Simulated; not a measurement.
Runs of the program on NbRu. The structure is cubic, space group Pm-3m (No. 221). The conventional cell has a = 3.184 Å, b = 3.184 Å, c = 3.184 Å, α = 90.00°, β = 90.00°, γ = 90.00°. Ru (site symmetry m-3m) is surrounded by 8 Nb at 2.76 Å. Nb (site symmetry m-3m) is surrounded by 8 Ru at 2.76 Å.

```tsv
task	spin	cell	target pressure (GPa)	points for each segment of the path	gap on the mesh (eV)	pressure (GPa)
relaxation of cell and atoms	off	relaxed to 5 GPa	5	-	none	5.0
band structure	off	as given	-	14	none	-9.6
relaxation of cell and atoms	off	relaxed to 2 GPa	2	-	none	2.0
relaxation of cell and atoms	off	relaxed to 20 GPa	20	-	none	20.0
relaxation of cell and atoms	off	relaxed	0	-	none	0.0
relaxation of cell and atoms	off	relaxed to 30 GPa	30	-	none	30.0
band structure	SOC, no magnetisation	as given	-	14	none	(a)
relaxation of cell and atoms	off	relaxed to 10 GPa	10	-	none	10.0
```

Alike in all rows: level PBEsol; potentials or basis built-in PAW; k mesh 8 × 8 × 8; cutoff (eV) 420; smearing fermi-dirac 0.05 eV.

Problem. Fill in the values left out.

Solution. (a) -9.5.

Caveats: the PAW data sets come from PBE, with cores solved anew for the run's functional, which leaves a small shift of forces and pressure; the plane-wave basis is chosen anew once the cell has moved, so the energies of steps on either side of that aren't comparable (some runs).

A k mesh can miss the band edges, and rows without SOC leave out spin-orbit coupling on Nb, Ru.

A gap of «none» marks a metal or a gap under the smearing width.

Wall time of the runs with 2 atoms in the input: PBEsol band structure, 1.8 s; PBEsol cell relaxation (6 runs), 3.4 to 4.8 s each; PBEsol band structure with spin-orbit coupling, 9.5 s. They ran on 2 threads of AMD EPYC 7R13 (Zen 3). Launch command: `dft run input.yaml --threads 2 --pin off --max-ram 5632MiB --backend cpu --events-out ev --progress --plain --runs-dir out`. This isn't a like-for-like benchmark. The hosts were shared, and the program was a development build.
